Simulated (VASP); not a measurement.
Wanted: the native input for a VASP 6.6.1 run.

```
Task                   : single point
Functional             : PBE
Potentials or basis    : VASP PAW PBE potentials, release 64 (Ta_pv, P)
Cutoff                 : 520 eV
k mesh                 : 11 × 11 × 11
Occupations            : gaussian, width 0.029 eV
Spin                   : no spin polarisation
Further INCAR settings : ALGO = Fast; EDIFF = 1e-06
```

The structure of TaP lies in POSCAR:

```
TaP
1.0
   -1.6624996000      1.6624996000      5.7006965200
    1.6624996000     -1.6624996000      5.7006965200
    1.6624996000      1.6624996000     -5.7006965200
Ta P
2 2
Direct
    0.7495844200      0.7495844200      0.0000000000
    0.4995844200      0.9995844200      0.5000000000
    0.1664175700      0.1664175700      0.0000000000
    0.9164175700      0.4164175700      0.5000000000
```

The cell is a database's computed one.

These files were run (other wordings do the same):

INCAR

```
SYSTEM = TaP
PREC = Accurate
ENCUT = 520
EDIFF = 1E-6
ISMEAR = 0
SIGMA = 0.028999999999999998
LREAL = .FALSE.
LASPH = .TRUE.
NELM = 100
ALGO = Fast
ISIF = 2
LWAVE = .FALSE.
LCHARG = .FALSE.
GGA = PE
```

KPOINTS

```
Automatic mesh
0
G
  11 11 11
  0 0 0
```

Potentials or basis: VASP PAW PBE potentials, release 64 (Ta_pv, P).

The run is started by

```console
$ cat potpaw_PBE.64/Ta_pv/POTCAR potpaw_PBE.64/P/POTCAR > POTCAR
$ mpirun -np 1 vasp_std > vasp.out
```

It gave:

- Pressure: 1.8 GPa
- Largest force: 0.013 eV/Å
- Band gap on the k mesh: none (metal or under the smearing width)

Wall time 10 min on 1 thread of Intel(R) Xeon(R) Platinum 8488C (Sapphire Rapids), with other jobs on the host, peak memory 0.42 GiB.
